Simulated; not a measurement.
**Magnetic orders of MnGa**

Method: DFT r2SCAN, scalar-relativistic, plane waves, PAW.

```
Mn Ga
1.0
     2.74740    0.00000    0.00000
    -1.37370    2.37932    0.00000
     0.00000    0.00000    4.11884
Mn Ga
1 1
Direct
  0.00000 0.00000 0.00000
  0.33333 0.66667 0.50000
```

* plane-wave cutoff: 500 eV
* Γ-centred k-mesh: 18×18×10
* occupation rule: Gaussian smearing, 0.1 eV
* list of starting moments (μB, in atom order): 4 0
* check for lower electronic states after the SCF: off

All runs keep this geometry, which isn't relaxed for the lowest state (largest force there 0.000 eV/Å, pressure 8.0 GPa) and needn't be a stable compound; relaxing each order would shift the differences by some 40 meV/atom, going by the pressures and a bulk modulus of about 150 GPa. r2SCAN tends to overstate moments in metals, so a weak moment here may be absent in the real material. Site moments are spin moments in atom-centred spheres that scale with the neighbour distance. The states are those that the runs reached from these starts; a lower one can exist. No antiferromagnetic start is among these.

Q: Order the starts by the energy of the state that they reach, lowest first.
A. no spin
B. ferromagnetic

A: B (0.00 meV/atom), A (477 meV/atom).

```json
{"start": "no spin", "ends": "non-magnetic", "energy above lowest (meV/atom)": "477", "site moments (μB)": "none over 0.05", "gap on mesh (eV)": "metal", "P (GPa)": "-13.9"}
{"start": "ferromagnetic", "ends": "ferromagnetic", "energy above lowest (meV/atom)": "0.00", "site moments (μB)": "Mn +3.18, Ga -0.13", "gap on mesh (eV)": "metal", "P (GPa)": "8.0"}
```

Cost: 2 runs of about 2.2 core-minutes in all, on Arm Neoverse V1 (shared hosts).